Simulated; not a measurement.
## Stiffness of ZnCu from strained cells

```
CELL_PARAMETERS angstrom
2.92055 0.00000 0.00000
0.00000 2.92055 0.00000
0.00000 0.00000 2.92055
ATOMIC_POSITIONS crystal
Zn 0.50000 0.50000 0.50000
Cu 0.00000 0.00000 0.00000
```

Atoms are numbered in the order listed.

Structure from Materials Project entry mp-987 (possibly hypothetical), not relaxed further.

Level of theory: DFT, r2SCAN, all-electron LAPW, scalar-relativistic.

The runs use a Γ-centred 12×12×12 k mesh, Fermi–Dirac smearing of 0.05 eV, basis error target 1 meV/atom, no spin polarisation.

The unstrained cell is at -0.13 GPa. Large strains and very small stresses are left out. Each strain is applied once, with fractional coordinates held (clamped ions), and σ below is the change of stress, positive in tension. One finite strain gives stress–strain coefficients at this pressure with an error of the order of the strain times third-order constants, a few per cent for each per cent of strain. In a metal the k mesh adds noise of tens of per cent to soft shears.

Question: With z strained by +1.5 % at fixed volume, the run gives σzz − σxx = 0.49 GPa and εzz − εxx = 0.0224. Which stiffness follows?

Answer: C11 − C12 = (σzz − σxx)/(εzz − εxx) = 22 GPa.

Question: With xy engineering shear strain of -1 %, the run gives σxy = -0.92 GPa and γxy = 2εxy = -0.0100. Which stiffness follows?

Answer: C44 (clamped ions) = σxy/γxy = 92 GPa.

Question: Scaling the volume by 0.9700 and 1.0300 gives 4.22 GPa and -3.77 GPa. Combine this with the best C11 − C12 to estimate C11 and C12.

Answer: B = −ΔP/Δln V = 133.2 GPa = (C11 + 2 C12)/3; with C11 − C12 = 21.7 GPa, C11 = B + (2/3)(C11 − C12) = 148 GPa and C12 = B − (C11 − C12)/3 = 126 GPa.

Cost: 5 timed runs behind this (inputs of 2 atoms) took 12 to 87 s of wall time each (median 15 s), on one thread of AMD EPYC 7R43 (Zen 3), where recorded. Launch command of the longest: `dft run input.yaml --threads 1 --pin off --max-ram 2048MiB --backend cpu --events-out ev --progress --plain --runs-dir out`. Some hosts were shared, and the program was a development build.
